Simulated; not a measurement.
MgTe: the effect of functional

The system is MgTe.

```
Te Mg
1.0
     0.00000    3.25340    3.25340
     3.25340    0.00000    3.25340
     3.25340    3.25340    0.00000
Te Mg
1 1
Direct
  0.25000 0.25000 0.25000
  0.00000 0.00000 0.00000
```

The cell comes from a database or a generator and needn't be the stable form of this composition.

The cell isn't the ideal one: volume scaled by 1.02.

Alike in all runs:

```yaml
Program: an electronic-structure code
Task: single point
Potentials_or_basis: all-electron LAPW, scalar-relativistic
Basis_error_allowed: 0.001 eV/atom
k_mesh: 7 × 7 × 7
Occupations: fermi-dirac, width 0.05 eV
Spin: no spin polarisation
```

```csv
functional,cutoff,gap on the mesh (eV),pressure (GPa)
LDA,196 eV (chosen from the basis error),2.10,-2.2
PBEsol,195 eV (chosen from the basis error),2.21,-1.1
r2SCAN,195 eV (chosen from the basis error),?,?
```

Q: What does the run with functional r2SCAN give?

A: gap on the mesh 3.02 eV; pressure -0.7 GPa.

Caveats: spin-orbit coupling is left out, which moves the levels of the heavy elements; an odd mesh through Γ misses points on the zone boundary, where band edges often lie (some runs).

Runs at the PBE level aren't shown here.

Wall time of the runs with 2 atoms in the input: PBEsol single point, 15 s; LDA single point, 16 s; r2SCAN single point, 21 s. They ran on one thread of Intel Xeon at 2.5 GHz (Skylake/Cascade Lake). Each time covers all that its run computed. The hosts were shared, and the program was a development build.
